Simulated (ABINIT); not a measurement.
# HgS (F-43m) in ABINIT: settings compared

The runs below take HgS through equation of state, band structure, with revPBE, PBE, AM05, HCTH407.

Program: ABINIT 10.8.3 (patched build). These are calculated values, not measurements. Logs are shortened: lines on timing, memory, paths and dates and some standing lists are left out, and cuts for length are marked. The log counts tension as positive stress, the text compression.

### Step 1. The structure

Symmetry: F-43m, No. 216, cubic system. The conventional cell has a = 5.852 Å, b = 5.852 Å, c = 5.852 Å, α = 90.00°, β = 90.00°, γ = 90.00°. Around Hg (site symmetry -43m) lie 4 S at 2.53 Å. S (site symmetry -43m) is surrounded by 4 Hg at 2.53 Å.

Measurements of this composition are mostly on another form, of space group No. 152.

### Step 2. Equation of state, revPBE

Contents of run.abi:

```
# Datasets: one volume each
ndtset 7
getwfk -1
scalecart1 3*0.9795861087
scalecart2 3*0.9864848297
scalecart3 3*0.9932883884
scalecart4 3*1.0000000000
scalecart5 3*1.0066227096
scalecart6 3*1.0131594038
scalecart7 3*1.0196128224

# Pseudopotentials
pp_dirpath "./"
pseudos "Hg.GGA_PBE-JTH.xml, S.GGA_PBE-JTH.xml"

# Structure
acell 3*1.0 Angstrom
rprim
     0.0000000000     2.9258500000     2.9258500000
     2.9258500000     0.0000000000     2.9258500000
     2.9258500000     2.9258500000     0.0000000000
ntypat 2
znucl 80 16
natom 2
typat 1 2
xred
     0.0000000000     0.0000000000     0.0000000000
     0.7500000000     0.7500000000     0.7500000000

# Plane-wave basis
ecut 20.0
pawecutdg 40.0

# k points
kptopt 1
ngkpt 8 8 8
nshiftk 1
shiftk 0.0 0.0 0.0

# Exchange and correlation
ixc 14

# Bands and occupations
nband 13
occopt 3
tsmear 0.00183747

# SCF cycle
nstep 100
tolvrs 1.0e-9

# Output
iomode 3
prtwf 1
prtden 0
prteig 0
prtebands 0
enunit 2
```

Potentials or basis: JTH PAW PBE v2.0.

Started as:

```
abinit run.abi > log 2>&1
```

run.abo:

```text
.Version 10.8.3 of ABINIT
 DATASET    1 : space group F-4 3 m (#216); Bravais cF (face-center cubic)
================================================================================
 Values of the parameters that define the memory need for DATASET  1.
     intxc =       0    ionmov =       0      iscf =      17    lmnmax =      18
     lnmax =       6     mgfft =      32  mpssoang =       3    mqgrid =    3001
     natom =       2  nloc_mem =       2    nspden =       1   nspinor =       1
    nsppol =       1      nsym =      24    n1xccc =       1    ntypat =       2
    occopt =       3   xclevel =       2
       mpw =        1374          nfft =       32768          nkpt =          29
 PAW method is used; the additional fine FFT grid is defined by:
   mgfftf=        45    nfftf =     91125
================================================================================
================================================================================
[... 71 lines left out ...]
 DATASET    7 : space group F-4 3 m (#216); Bravais cF (face-center cubic)
================================================================================
 Values of the parameters that define the memory need for DATASET  7.
     intxc =       0    ionmov =       0      iscf =      17    lmnmax =      18
     lnmax =       6     mgfft =      36  mpssoang =       3    mqgrid =    3001
     natom =       2  nloc_mem =       2    nspden =       1   nspinor =       1
    nsppol =       1      nsym =      24    n1xccc =       1    ntypat =       2
    occopt =       3   xclevel =       2
       mpw =        1543          nfft =       46656          nkpt =          29
 PAW method is used; the additional fine FFT grid is defined by:
   mgfftf=        48    nfftf =    110592
================================================================================
================================================================================

--------------------------------------------------------------------------------
------------- Echo of variables that govern the present computation ------------
--------------------------------------------------------------------------------
 -outvars: echo values of preprocessed input variables --------
            acell      1.8897261259E+00  1.8897261259E+00  1.8897261259E+00 Bohr
              amu      2.00590000E+02  3.20660000E+01
             ecut      2.00000000E+01 Hartree
           enunit           2
           getwfk          -1
              ixc          14
           jdtset        1    2    3    4    5    6    7
         kptrlatt        8    0    0      0    8    0      0    0    8
          kptrlen1     6.12771457E+01
          kptrlen2     6.17086891E+01
          kptrlen3     6.21342797E+01
          kptrlen4     6.25541186E+01
          kptrlen5     6.29683964E+01
          kptrlen6     6.33772935E+01
          kptrlen7     6.37809815E+01
            natom           2
            nband          13
           ndtset           7
            ngfft1         32      32      32
            ngfft2         32      32      32
            ngfft3         32      32      32
            ngfft4         32      32      32
            ngfft5         32      32      32
            ngfft6         32      32      32
            ngfft7         36      36      36
          ngfftdg1         45      45      45
          ngfftdg2         45      45      45
          ngfftdg3         48      48      48
          ngfftdg4         48      48      48
          ngfftdg5         48      48      48
          ngfftdg6         48      48      48
          ngfftdg7         48      48      48
             nkpt          29
            nstep         100
             nsym          24
           ntypat           2
           occopt           3
        pawecutdg      4.00000000E+01 Hartree
         pawxcdev           0
           prtden           0
        prtebands           0
           prteig           0
            rprim1     0.0000000000E+00  2.8661220161E+00  2.8661220161E+00
[... 34 lines left out ...]

--- Pseudopotential description ------------------------------------------------
- pspini: atom type   1  psp file is ./Hg.GGA_PBE-JTH.xml
 Pseudopotential format is: paw10
 basis_size (lnmax)=  6 (lmn_size= 18), orbitals=   0   0   1   1   2   2
 Spheres core radius: rc_sph= 2.40020299
 Shapefunction is SIN type: shapef(r)=[sin(pi*r/rshp)/(pi*r/rshp)]**2
 Radius for shape functions =  2.25617906
 Compensation charge density is not taken into account in XC energy/potential

- pspini: atom type   2  psp file is ./S.GGA_PBE-JTH.xml
 Pseudopotential format is: paw10
 basis_size (lnmax)=  4 (lmn_size=  8), orbitals=   0   0   1   1
 Spheres core radius: rc_sph= 1.90380259
 Shapefunction is SIN type: shapef(r)=[sin(pi*r/rshp)/(pi*r/rshp)]**2
 Radius for shape functions =  1.40128485
 Compensation charge density is not taken into account in XC energy/potential

   8.28133943E+02                                ecore*ucvol(ha*bohr**3)
--------------------------------------------------------------------------------

================================================================================

--- !BeginCycle
iteration_state: {dtset: 1, }
solver: {iscf: 17, nstep: 100, nline: 4, wfoptalg: 10, }
tolerances: {tolvrs: 1.00E-09, }
...
[... 1185 lines left out ...]
 getcut: wavevector=  0.0000  0.0000  0.0000  ngfft=  36  36  36
         ecut(hartree)=     20.000   => boxcut(ratio)=   2.24296

 getcut : COMMENT -
  Note that boxcut > 2.2 ; recall that boxcut=Gcut(box)/Gcut(sphere) = 2
  is sufficient for exact treatment of convolution.
  Such a large boxcut is a waste : you could raise ecut
  e.g. ecut=   25.154306 Hartrees makes boxcut=2

 Fine grid specifications (used for densities):

 getcut: wavevector=  0.0000  0.0000  0.0000  ngfft=  48  48  48
         ecut(hartree)=     40.000   => boxcut(ratio)=   2.11468
--------------------------------------------------------------------------------
[... 156 lines left out ...]
-Cartesian components of stress tensor (GPa)         [Pressure=  2.1947E+00 GPa]
- sigma(1 1)= -2.19467578E+00  sigma(3 2)=  0.00000000E+00
- sigma(2 2)= -2.19467578E+00  sigma(3 1)=  0.00000000E+00
- sigma(3 3)= -2.19467578E+00  sigma(2 1)=  0.00000000E+00

== END DATASET(S) ==============================================================
================================================================================

 -outvars: echo values of variables after computation  --------
            acell      1.8897261259E+00  1.8897261259E+00  1.8897261259E+00 Bohr
           etotal1    -5.2475646726E+01
           etotal2    -5.2478014998E+01
           etotal3    -5.2479971922E+01
           etotal4    -5.2481538128E+01
           etotal5    -5.2482768948E+01
           etotal6    -5.2483694375E+01
           etotal7    -5.2484349651E+01
            fcart1     7.7679356470E-31  3.8839678235E-31 -1.5535871294E-30
                      -7.7679356470E-31 -3.8839678235E-31  1.5535871294E-30
            fcart2     9.2563351698E-30 -1.2341780226E-29  3.0854450566E-30
                      -9.2563351698E-30  1.2341780226E-29 -3.0854450566E-30
            fcart3    -1.9151945049E-31 -1.9151945049E-31  5.7455835147E-31
                       1.9151945049E-31  1.9151945049E-31 -5.7455835147E-31
            fcart4    -4.8699915859E-29  4.1749522089E-46  4.8699915859E-29
                       4.8699915859E-29 -4.1749522089E-46 -4.8699915859E-29
            fcart5     4.2332073348E-29 -1.2094878100E-29 -1.8142317149E-29
                      -4.2332073348E-29  1.2094878100E-29  1.8142317149E-29
[... 38 lines left out ...]
                       0.0000000000E+00  0.0000000000E+00  0.0000000000E+00
           xangst1     0.0000000000E+00  0.0000000000E+00  0.0000000000E+00
                       4.2991830242E+00  4.2991830242E+00  4.2991830242E+00
           xangst2     0.0000000000E+00  0.0000000000E+00  0.0000000000E+00
                       4.3294599585E+00  4.3294599585E+00  4.3294599585E+00
           xangst3     0.0000000000E+00  0.0000000000E+00  0.0000000000E+00
                       4.3593192468E+00  4.3593192468E+00  4.3593192468E+00
           xangst4     0.0000000000E+00  0.0000000000E+00  0.0000000000E+00
                       4.3887750000E+00  4.3887750000E+00  4.3887750000E+00
           xangst5     0.0000000000E+00  0.0000000000E+00  0.0000000000E+00
                       4.4178405823E+00  4.4178405823E+00  4.4178405823E+00
           xangst6     0.0000000000E+00  0.0000000000E+00  0.0000000000E+00
                       4.4465286624E+00  4.4465286624E+00  4.4465286624E+00
           xangst7     0.0000000000E+00  0.0000000000E+00  0.0000000000E+00
                       4.4748512646E+00  4.4748512646E+00  4.4748512646E+00
             xred      0.0000000000E+00  0.0000000000E+00  0.0000000000E+00
                       7.5000000000E-01  7.5000000000E-01  7.5000000000E-01
 Calculation completed.
```

It took 2.1 min on 1 thread of Intel Xeon 6975P-C (Granite Rapids), shared host; peak memory 0.16 GiB.

What came out:

* Equilibrium volume: 27.78 Å³/atom (rough: see the caveat)
* Bulk modulus: 45 GPa (rough)

Energy against volume, from the lowest point:
```
volume (Å³/atom)  energy (meV/atom)
          23.544             118.41
          24.045              86.19
          24.546              59.56
          25.047              38.25
          25.548              21.51
          26.049               8.92
          26.550               0.00
```

Caveat: pressures at fixed basis lie under the slope of the energies; the minimum lies near or beyond the end of the volumes run; the PAW data sets were made with another functional, which shifts forces and pressure a little.

### Step 3. Band structure, PBE

Contents of run.abi:

```
# Datasets: ground state, then fixed potential
ndtset 2

# Pseudopotentials
pp_dirpath "./"
pseudos "80_Hg_20_1.9_2.5_pbe_n_v1.0.psp8, 16_S_6_1.8_1.9_pbe_n_v1.0.psp8"

# Structure
acell 3*1.0
rprim
     0.0000000000     5.5290551817     5.5290551817
     5.5290551817     0.0000000000     5.5290551817
     5.5290551817     5.5290551817     0.0000000000
ntypat 2
znucl 80 16
natom 2
typat 1 2
xred
     0.0000000000     0.0000000000     0.0000000000
     0.7500000000     0.7500000000     0.7500000000

# Plane-wave basis
ecut 26.0

# Exchange and correlation
ixc 11

# Bands and occupations
occopt 3
tsmear 0.05 eV

# SCF cycle
nstep 100

# Output
iomode 3
prtwf 0
prteig 0
prtebands 0
prtden1 1

# Dataset 1
kptopt1 1
ngkpt1 8 8 8
nshiftk1 1
shiftk1 0.0 0.0 0.0
nband1 17
tolvrs1 1.0e-10

# Dataset 2: bands along G-X-W-K-G-L-U-W-L-K
iscf2 -2
getden2 1
nband2 21
nbdbuf2 2
tolwfr2 1.0e-12
kptopt2 -9
ndivsm2 6
prteig2 1
kptbounds2
     0.0000000000     0.0000000000     0.0000000000
     0.5000000000     0.0000000000     0.5000000000
     0.5000000000     0.2500000000     0.7500000000
     0.3750000000     0.3750000000     0.7500000000
     0.0000000000     0.0000000000     0.0000000000
     0.5000000000     0.5000000000     0.5000000000
     0.6250000000     0.2500000000     0.6250000000
     0.5000000000     0.2500000000     0.7500000000
     0.5000000000     0.5000000000     0.5000000000
     0.3750000000     0.3750000000     0.7500000000
```

Potentials or basis: SPMS NC PBE v1.0.

Started as:

```
abinit run.abi > log 2>&1
```

Run time: 82 s. Hardware: 1 thread of Intel Xeon 6975P-C (Granite Rapids), shared host; peak memory 0.14 GiB.

It converged, with:

```
Free energy                                           : -4746.3960 eV
Pressure                                              : 4.1 GPa
Band gap on the k mesh                                : none (metal or under the smearing width)
Valence electrons inside the program's atomic spheres : Hg 16.48; S 3.85
```

Levels at the corners of the path, in eV from the Fermi level:
| point | band 9 | band 10 | band 11 | band 12 | band 13 | band 14 | band 15 | band 16 | band 17 | band 18 |
| --- | --- | --- | --- | --- | --- | --- | --- | --- | --- | --- |
| Γ | -6.24 | -6.24 | -0.51 | -0.06 | -0.06 | -0.06 | 5.95 | 5.95 | 5.95 | 9.90 |
| X | -6.08 | -5.80 | -4.92 | -2.39 | -2.39 | 3.17 | 3.38 | 8.46 | 10.19 | 10.19 |
| W | -6.30 | -5.46 | -5.21 | -2.88 | -2.38 | 3.76 | 5.25 | 6.70 | 7.82 | 10.56 |
| K | -6.16 | -5.60 | -5.16 | -2.93 | -1.94 | 3.28 | 4.66 | 8.07 | 8.45 | 9.11 |
| Γ | -6.24 | -6.24 | -0.51 | -0.06 | -0.06 | -0.06 | 5.95 | 5.95 | 5.95 | 9.90 |
| L | -6.16 | -5.83 | -5.57 | -1.03 | -1.03 | 1.54 | 6.69 | 6.69 | 6.87 | 10.10 |
| U | -6.16 | -5.60 | -5.16 | -2.93 | -1.94 | 3.28 | 4.66 | 8.07 | 8.45 | 9.11 |
| W | -6.30 | -5.46 | -5.21 | -2.88 | -2.38 | 3.76 | 5.25 | 6.70 | 7.82 | 10.56 |
| L | -6.16 | -5.83 | -5.57 | -1.03 | -1.03 | 1.54 | 6.69 | 6.69 | 6.87 | 10.10 |
| K | -6.16 | -5.60 | -5.16 | -2.93 | -1.94 | 3.28 | 4.66 | 8.07 | 8.45 | 9.11 |

Caveat: spin-orbit coupling is left out, which moves the levels of the heavy elements.

### Step 4. Band structure, AM05

run.abi: that of step 3 with these lines changed.

```diff
@@ -5,3 +5,3 @@
 pp_dirpath "./"
-pseudos "80_Hg_20_1.9_2.5_pbe_n_v1.0.psp8, 16_S_6_1.8_1.9_pbe_n_v1.0.psp8"
+pseudos "Hg.upf, S.upf"
 
@@ -17,11 +17,11 @@
 typat 1 2
-xred
+xcart
      0.0000000000     0.0000000000     0.0000000000
-     0.7500000000     0.7500000000     0.7500000000
+     4.3887750000     4.3887750000     4.3887750000 Angstrom
 
 # Plane-wave basis
-ecut 26.0
+ecut 897.975746 eV
 
 # Exchange and correlation
-ixc 11
+ixc -120135
 
@@ -29,3 +29,3 @@
 occopt 3
-tsmear 0.05 eV
+tsmear 0.00183747
 
@@ -39,2 +39,3 @@
 prtebands 0
+enunit 2
 prtden1 1
@@ -56,4 +57,5 @@
 kptopt2 -9
-ndivsm2 6
+ndivsm2 5
 prteig2 1
+prtvol2 -3
 kptbounds2
```

Potentials or basis: PseudoDojo NC SR PBEsol v0.4.1 standard.

Started as:

```
abinit run.abi > log 2>&1
```

It took 2.2 min on 1 thread of Intel Xeon 6975P-C (Granite Rapids), shared host; peak memory 0.16 GiB.

The run converged. Its results:

```
Free energy                                           : -4829.2670 eV
Pressure                                              : 1.2 GPa
Band gap on the k mesh                                : none (metal or under the smearing width)
Valence electrons inside the program's atomic spheres : Hg 16.48; S 3.85
```

Levels at the corners of the path, in eV from the Fermi level:
```tsv
point	band 9	band 10	band 11	band 12	band 13	band 14	band 15	band 16	band 17	band 18
Γ	-6.27	-6.27	-0.54	-0.06	-0.06	-0.06	5.89	5.89	5.89	9.90
X	-6.11	-5.83	-4.97	-2.41	-2.41	3.14	3.36	8.48	10.15	10.15
W	-6.33	-5.48	-5.27	-2.90	-2.39	3.72	5.25	6.66	7.83	10.52
K	-6.19	-5.63	-5.21	-2.95	-1.96	3.24	4.64	8.09	8.41	9.08
Γ	-6.27	-6.27	-0.54	-0.06	-0.06	-0.06	5.89	5.89	5.89	9.90
L	-6.20	-5.86	-5.61	-1.04	-1.04	1.51	6.65	6.65	6.89	10.11
U	-6.19	-5.63	-5.21	-2.95	-1.96	3.24	4.64	8.09	8.41	9.08
W	-6.33	-5.48	-5.27	-2.90	-2.39	3.72	5.25	6.66	7.83	10.52
L	-6.20	-5.86	-5.61	-1.04	-1.04	1.51	6.65	6.65	6.89	10.11
K	-6.19	-5.63	-5.21	-2.95	-1.96	3.24	4.64	8.09	8.41	9.08
```

Caveat: the potentials were made for another functional, which shifts forces and pressure; spin-orbit coupling is left out, which moves the levels of the heavy elements.

### Step 5. Band structure, HCTH407

run.abi: that of step 4 with these lines changed.

```diff
@@ -1,9 +1,6 @@
-# Datasets: ground state, then fixed potential
 ndtset 2
 
-# Pseudopotentials
 pp_dirpath "./"
-pseudos "Hg.upf, S.upf"
+pseudos "Hg.GGA_PBE-JTH.xml, S.GGA_PBE-JTH.xml"
 
-# Structure
 acell 3*1.0
@@ -19,11 +16,9 @@
      0.0000000000     0.0000000000     0.0000000000
-     4.3887750000     4.3887750000     4.3887750000 Angstrom
+     8.2935827726     8.2935827726     8.2935827726
 
-# Plane-wave basis
-ecut 897.975746 eV
+ecut 20.0
+pawecutdg 40.0
 
-# Exchange and correlation
-ixc -120135
+ixc 27
 
-# Bands and occupations
 occopt 3
@@ -31,6 +26,4 @@
 
-# SCF cycle
 nstep 100
 
-# Output
 iomode 3
@@ -39,6 +32,7 @@
 prtebands 0
-enunit 2
 prtden1 1
+prtvha1 1
+prtvclmb1 1
+prtpot1 1
 
-# Dataset 1
 kptopt1 1
@@ -47,9 +41,8 @@
 shiftk1 0.0 0.0 0.0
-nband1 17
-tolvrs1 1.0e-10
+nband1 13
+tolvrs1 1.0e-9
 
-# Dataset 2: bands along G-X-W-K-G-L-U-W-L-K
 iscf2 -2
 getden2 1
-nband2 21
+nband2 17
 nbdbuf2 2
```

Potentials or basis: JTH PAW PBE v2.0.

Started as:

```
abinit run.abi > log 2>&1
```

Run time: 87 s. Hardware: 1 thread of Intel Xeon 6975P-C (Granite Rapids), shared host; peak memory 0.14 GiB.

The run converged. Its results:

```yaml
Free_energy: -1442.5281 eV
Pressure: 6.1 GPa
Band_gap_on_the_k_mesh: none (metal or under the smearing width)
Valence_electrons_inside_the_program's_atomic_spheres: Hg 10.05; S 3.59
```

Levels at the corners of the path, in eV from the Fermi level:
| point | band 6 | band 7 | band 8 | band 9 | band 10 | band 11 | band 12 | band 13 |
| --- | --- | --- | --- | --- | --- | --- | --- | --- |
| Γ | -6.47 | -0.13 | -0.06 | -0.06 | -0.06 | 6.27 | 6.27 | 6.27 |
| X | -5.99 | -4.86 | -2.25 | -2.25 | 3.37 | 3.96 | 9.16 | 10.50 |
| W | -5.70 | -5.09 | -2.66 | -2.27 | 3.88 | 5.77 | 7.16 | 8.50 |
| K | -5.80 | -5.04 | -2.75 | -1.84 | 3.49 | 5.14 | 8.75 | 8.80 |
| Γ | -6.47 | -0.13 | -0.06 | -0.06 | -0.06 | 6.27 | 6.27 | 6.27 |
| L | -6.05 | -5.32 | -0.98 | -0.98 | 1.86 | 7.02 | 7.02 | 7.47 |
| U | -5.80 | -5.04 | -2.75 | -1.84 | 3.49 | 5.14 | 8.75 | 8.80 |
| W | -5.70 | -5.09 | -2.66 | -2.27 | 3.88 | 5.77 | 7.16 | 8.50 |
| L | -6.05 | -5.32 | -0.98 | -0.98 | 1.86 | 7.02 | 7.02 | 7.47 |
| K | -5.80 | -5.04 | -2.75 | -1.84 | 3.49 | 5.14 | 8.75 | 8.80 |

Caveat: the PAW data sets were made with another functional, which shifts forces and pressure a little; spin-orbit coupling is left out, which moves the levels of the heavy elements.

### Step 6. Summary

| task | level | potentials or basis | cutoff (eV) | fine-grid cutoff | gap on the mesh (eV) | pressure (GPa) |
| --- | --- | --- | --- | --- | --- | --- |
| equation of state | revPBE | JTH PAW PBE v2.0 | 544 | 1088.46 eV | - | - |
| band structure | PBE | SPMS NC PBE v1.0 | 707 | - | none | 4.1 |
| band structure | AM05 | PseudoDojo NC SR PBEsol v0.4.1 standard | 898 | - | none | 1.2 |
| band structure | HCTH407 | JTH PAW PBE v2.0 | 544 | 1088.46 eV | none | 6.1 |

Alike in all rows: no spin polarisation; cell as given; k mesh 8 × 8 × 8; smearing fermi-dirac 0.05 eV.

Caveats: spin-orbit coupling is left out, which moves the levels of the heavy elements (some runs); the PAW data sets were made with another functional, which shifts forces and pressure a little (some runs); pressures at fixed basis lie under the slope of the energies (some runs); the minimum lies near or beyond the end of the volumes run (some runs); the potentials were made for another functional, which shifts forces and pressure (some runs).

Total energies depend on the potentials used, so only differences within one code and one set of settings carry meaning.
